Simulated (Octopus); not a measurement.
**Si under changes of volume**

One of the cells (20.126 Å³/atom); the others are scaled copies at fixed shape and fractional positions:

```
CELL_PARAMETERS angstrom
3.83132 0.00000 0.00000
-1.91566 3.31802 0.00000
0.00000 0.00000 6.33262
ATOMIC_POSITIONS crystal
Si 0.66667 0.33333 0.93699
Si 0.33333 0.66667 0.43699
Si 0.66667 0.33333 0.56301
Si 0.33333 0.66667 0.06301
```

This isn't the form of Si at room conditions, which is diamond.

| Item | Value |
| --- | --- |
| Program | Octopus 16.4 |
| Functional | PBEsol |
| Potentials or basis | pseudodojo_pbesol (PseudoDojo 0.4, PBEsol) |
| Grid spacing | 0.182 × 0.182 × 0.186 Å |
| k mesh | 8 × 8 × 4 |
| Occupations | fermi-dirac, width 0.05 eV |
| Spin | no spin polarisation |

```tsv
volume (Å³/atom)	energy over the lowest point (meV/atom)	gap on the mesh (eV)	largest force (eV/Å)
18.918	18.05	0.16	0.019
19.321	6.37	0.21	0.008
19.723	0.56	0.26	0.001
20.126	0.00	0.30	0.009
20.528	4.26	0.34	0.017
20.931	12.77	0.38	0.024
21.333	?	?	?
```

Problem. What does the run at 21.333 Å³/atom give?

Solution. Energy over the lowest point 24.90 meV/atom; gap on the mesh 0.42 eV; largest force 0.030 eV/Å.

Worked out: A Birch-Murnaghan fit of order 3 (a polynomial in V^(-2/3)) to the other rows has its minimum at 19.97 Å³/atom with B0 = V·E''(V) = 98 GPa and B' = 4.1 at fixed shape and positions, which overstates the stiffness. It gives 25.16 meV/atom at 21.333 Å³/atom, against the run's 24.90. A straight line through the other rows of the gap, of slope 2.16 eV per unit of ln V, extrapolates to 0.42 eV, against the run's 0.42.

Energies are extrapolated to zero smearing.

A mesh can miss the band edges.

Cost: 7 timed runs behind this (PBEsol equation of state; inputs of 4 atoms) needed 1.7 to 2.1 min of wall time each (median 1.9 min), on one thread of Intel Xeon 6975P-C (Granite Rapids). Launch command: `OMP_NUM_THREADS=1 octopus > out.log`. The hosts were shared, so the times are rough.
